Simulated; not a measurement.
A run of the program:

The input input.yaml:

```yaml
crystal:
  lattice:
    - [3.9755720963, 2.29529762, 2.6165425814]
    - [-3.9755720963, 2.29529762, 2.6165425814]
    - [0.0, -4.59059524, 2.6165425814]
  atoms:
    - { symbol: Si, position: [0.28432908, 0.5, 0.71567092] }
    - { symbol: Si, position: [0.5, 0.71567092, 0.28432908] }
    - { symbol: Si, position: [0.71567092, 0.28432908, 0.5] }
    - { symbol: O, position: [0.333518335, 0.666481665, 0.0] }
    - { symbol: O, position: [0.666481665, 0.0, 0.333518335] }
    - { symbol: O, position: [0.0, 0.333518335, 0.666481665] }
    - { symbol: O, position: [0.69051177, 0.5, 0.30948823] }
    - { symbol: O, position: [0.5, 0.30948823, 0.69051177] }
    - { symbol: O, position: [0.30948823, 0.69051177, 0.5] }
hamiltonian:
  xc: blyp
  pseudopotentials: { kind: paw }
kpoints:
  mp_grid: { grid: [5, 5, 5] }
scf:
  occupations: { method: fermi_dirac, width: 0.05 }
output:
  forces: true
  stress: true
  eigenvalues: true
relax:
  f_tol: 0.01
  max_steps: 40
  cell: { stress_tol: 0.05 }
```

Potentials or basis: built-in PAW.

Command:

```sh
$ dft run input.yaml --threads 4 --pin off --max-ram 11264MiB --backend cpu --events-out ev --progress --plain --runs-dir out
```

Hardware: 4 threads of Arm Neoverse V1 (shared host).

Estimate the wall time of this run.

Wall time 23 s on 4 threads of Arm Neoverse V1, with other jobs on the host, peak memory 0.45 GiB. Counts: scf iterations 47, plane waves 2919, k points 19, bands 33, ion steps 8.
